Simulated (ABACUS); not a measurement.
Runs of ABACUS 3.10.1 on BiBrO. It takes space group P4/nmm (No. 129, tetragonal). The conventional cell has a = 3.916 Å, b = 3.916 Å, c = 8.077 Å, α = 90.00°, β = 90.00°, γ = 90.00°. Bi (site symmetry 4mm) has 4 O at 2.32 Å as nearest neighbours. Around Br (site symmetry 4mm) lie 4 Bi at 3.18 Å and 4 O at 3.42 Å. Around O (site symmetry -4m2) lie 4 Bi at 2.32 Å. 

| task | level | potentials or basis | k mesh | cutoff (eV) | symmetry key | threshold of the eigensolver | path | points for each segment of the path | gap on the mesh (eV) | pressure (GPa) | V0 of scaled cells (Å³/atom) | B0 (GPa) | largest force (eV/Å) |
| --- | --- | --- | --- | --- | --- | --- | --- | --- | --- | --- | --- | --- | --- |
| single point | PBEsol | PseudoDojo NC SR 0.4.1 PBEsol standard, plane waves | 7 × 7 × 4 | 1143 | 1 | - | - | - | (a) | 0.4 | - | - | 0.25 |
| equation of state | LDA | PseudoDojo NC SR 0.4.1 LDA stringent, plane waves | 6 × 6 × 3 | 1252 | 1 | - | - | - | - | - | 20.02 | 97 | - |
| equation of state | PBEsol | PseudoDojo NC SR 0.4.1 PBEsol standard, plane waves | 7 × 7 × 4 | 1143 | 1 | - | - | - | - | - | 20.73 | 89 | - |
| single point | PBEsol | PseudoDojo NC SR 0.4.1 PBEsol standard, plane waves | 6 × 6 × 3 | 1143 | 1 | - | - | - | 2.15 | 0.4 | - | - | 0.25 |
| single point | LDA | PseudoDojo NC SR 0.4.1 LDA stringent, plane waves | 6 × 6 × 3 | 1252 | 1 | - | - | - | (b) | -2.8 | - | - | 0.20 |

Alike in all rows: no spin polarisation; cell as given; smearing fermi-dirac 0.05 eV.

Estimate the missing entries.

(a) 2.08; (b) 2.13.

Caveats: spin-orbit coupling is left out, which as a rule narrows the gap of such compounds by several tenths of an eV (some runs); an odd mesh through Γ misses points on the zone boundary, where band edges often lie (some runs); the cell was scaled at fixed shape and fractional positions, which overstates the stiffness of a crystal with free parameters, most of all of layers and chains (some runs); spin-orbit coupling is left out, which moves the levels of the heavy elements (some runs).

A k mesh can miss the band edges, and the runs leave out spin-orbit coupling on Bi, Br.

Not every run made on this cell is shown here.

Wall times with 6 atoms in the input: PBEsol single point, 36 s; LDA band structure, 98 s; PBEsol band structure, 2.5 min; LDA equation of state, 5.8 min; PBEsol equation of state, 18 min. They ran on 4 MPI ranks of various AMD EPYC and Intel Xeon processors. Launch command: `OMP_NUM_THREADS=1 mpirun -np 4 abacus > log`. The times give a sense of scale, and aren't a controlled comparison. The hosts were shared, so the times are rough.
